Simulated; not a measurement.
The system is InTe.

```
Te In
1.0
     0.00000    3.08000    3.08000
     3.08000    0.00000    3.08000
     3.08000    3.08000    0.00000
Te In
1 1
Direct
  0.50000 0.50000 0.50000
  0.00000 0.00000 0.00000
```

* Program: an electronic-structure code
* Task: relaxation of cell and atoms
* Functional: BLYP
* Dispersion: D3(BJ)
* Potentials or basis: all-electron LAPW, scalar-relativistic
* Basis error allowed: 0.001 eV/atom
* k mesh: 8 × 8 × 8
* Occupations: fermi-dirac, width 0.05 eV
* Spin: no spin polarisation

At the start: volume 29.22 Å³/atom.

**Question.** Where does the relaxation end?

**Answer.** Over 4 steps the energy falls by 4.8 meV/atom and the volume is 30.24 Å³/atom (+3.5 %); space group Fm-3m (No. 225, to 0.05 Å).

The path:
```csv
step,energy change (eV),largest force (eV/Å),volume (Å³)
1,0.0000,0.0000,58.44
2,-0.0086,0.0000,61.13
3,-0.0096,0.0000,60.48
4,-0.0096,0.0000,60.48
```

Final structure:
```
Te In
1.0
     0.00000    3.11554    3.11554
     3.11554    0.00000    3.11554
     3.11554    3.11554    0.00000
Te In
1 1
Cartesian
  3.1155 3.1155 3.1155
  0.0000 0.0000 0.0000
```

Timing: the BLYP+D3(BJ) cell relaxation behind this (2 atoms in its input) took 26 s of wall time on one thread of Arm Neoverse V2, with a peak memory of 0.33 GiB. The host was shared, so the time is rough. The program was a development build.
